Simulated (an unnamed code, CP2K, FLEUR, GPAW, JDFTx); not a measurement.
## Mo: energy against volume and a worked fit

```yaml
crystal:
  lattice:
    - [2.74324, 0.00000, 0.00000]
    - [-0.91441, 2.58635, 0.00000]
    - [-0.91441, -1.29317, 2.23984]
  atoms:
    - { symbol: Mo, position: [0.00000, 0.00000, 0.00000] }
```

The cell was scaled at fixed shape and fractions and run with CP2K, POTENTIAL_UZH Mo GTH-PBE-q14; TZVP-MOLOPT-PBE-GTH basis; PBEsol, k mesh 12 × 12 × 12 on the cell of 1 atom, fermi-dirac occupations of 0.05 eV, no spin polarisation, no spin-orbit coupling. The potentials were made for PBE. Energies are those that the program minimises, any entropy of the smearing included. For a metal such a mesh isn't converged to the digits shown.

| V (Å³/atom) | energy over the lowest row (meV/atom) |
| --- | --- |
| 14.9381 | 17.45 |
| 15.2560 | 2.49 |
| 15.5738 | 0.00 |
| 15.8916 | ? |
| 16.2095 | 27.38 |
| 16.5273 | 55.05 |
| 16.8451 | 90.77 |

Q: Fit the third-order Birch-Murnaghan form, give V0, B0 and B′, and predict the energy left open.

A: With y = (V0/V)^(2/3), E = E0 + (9 V0 B0/16) [(y - 1)³ B′ + (y - 1)² (6 - 4y)]. Least squares through the rows shown give V0 = 15.4813 Å³/atom, E0 = -0.48 meV, B0 = 282.9 GPa (1 eV/Å³ = 160.218 GPa) and B′ = 4.34, with a largest miss of 0.01 meV. At V = 15.8916 the form with these constants gives 8.68 meV; the run gave 8.68 meV an atom. Other set-ups at this level, from all their volumes (Å³/atom, GPa): FLEUR, all-electron, FLAPW: V0 15.319, B0 282.7; GPAW, PAW data sets generated for this functional: V0 15.296, B0 280.6; JDFTx, PseudoDojo-SR-PBEsol-0.4.1-standard: V0 15.342, B0 282.8; the unnamed code, all-electron LAPW, scalar-relativistic: V0 15.319, B0 283.3. Measured volume: 15.59 Å³/atom (pmc:5456621, doi:10.3390/ma9100834), so the fit lies -0.7 % from it. The runs are for a static lattice.

The curve describes a stiff, compact metal. Molybdenum's roughly half-filled d band occupies mostly bonding states and leaves the antibonding ones largely empty, so cohesion is strong and a change of volume is costly. The positive B′ reflects the usual asymmetry: repulsion and kinetic energy rise faster on compression than bonding weakens on expansion.

The fitted volume lies nearer the measured one than the all-electron value of 15.319 Å³/atom does, but this is no sign of greater accuracy. Those runs better represent what the functional itself gives, and the larger volume here probably comes from the pseudopotential or basis, partly cancelling the functional's contraction. The close match in B0 is also less telling than it looks, since each modulus is taken at its own equilibrium volume; compressed to the all-electron volume, this curve would be noticeably stiffer. The recovered energy at 15.8916 Å³/atom is an interpolation, so it confirms a smooth curve and an adequate fitting form, not the accuracy of the underlying energies.

Wall times, where recorded: PBEsol equation of state in the unnamed code, 51 s, on one thread of Arm Neoverse V2. The hosts were shared, so the times are rough. The unnamed code was a development build.
